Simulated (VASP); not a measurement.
A run of VASP 6.6.1 is set up as follows.

INCAR

```
ALGO     = Fast           # electronic algorithm
EDIFF    = 1E-6           # SCF threshold, eV
ENCUT    = 520            # plane-wave cutoff, eV
GGA      = PS             # functional
ISIF     = 2              # what is computed and relaxed
ISMEAR   = 0              # smearing method
LASPH    = True           # aspherical terms in the spheres
LCHARG   = True           # write CHGCAR
LELF     = True           # ELF
LREAL    = False          # projectors in reciprocal space
LVHAR    = True         
LWAVE    = False          # write WAVECAR
NBANDS   = 20             # bands
NELM     = 80             # most SCF steps
PREC     = Accurate       # precision mode
SIGMA    = 0.15           # smearing width, eV
```

The input KPOINTS:

```
k-points
0
Gamma
  16 16 16
```

Contents of POSCAR:

```
TiRh
1.0
    3.1152020000      0.0000000000      0.0000000000
    0.0000000000      3.1152020000      0.0000000000
    0.0000000000      0.0000000000      3.1152020000
Ti Rh
1 1
Direct
    0.5000000000      0.5000000000      0.5000000000
    0.0000000000      0.0000000000      0.0000000000
```

Potentials or basis: VASP PAW PBE potentials, release 64 (Ti_sv, Rh_pv).

Run with:

```bash
$ cat potpaw_PBE.64/Ti_sv/POTCAR potpaw_PBE.64/Rh_pv/POTCAR > POTCAR
$ mpirun -np 1 vasp_std > vasp.out
```

Predict the pressure.

-8.1 GPa.

Predict the band gap on the k mesh.

none (metal or under the smearing width).

Caveat: the PAW data sets were made with another functional, which shifts forces and pressure a little.

Cost: the PBEsol single point behind this (2 atoms in its input) needed 4 min on one MPI rank of AMD EPYC 7R43 (Zen 3). The host was shared with other jobs, which can slow a run.
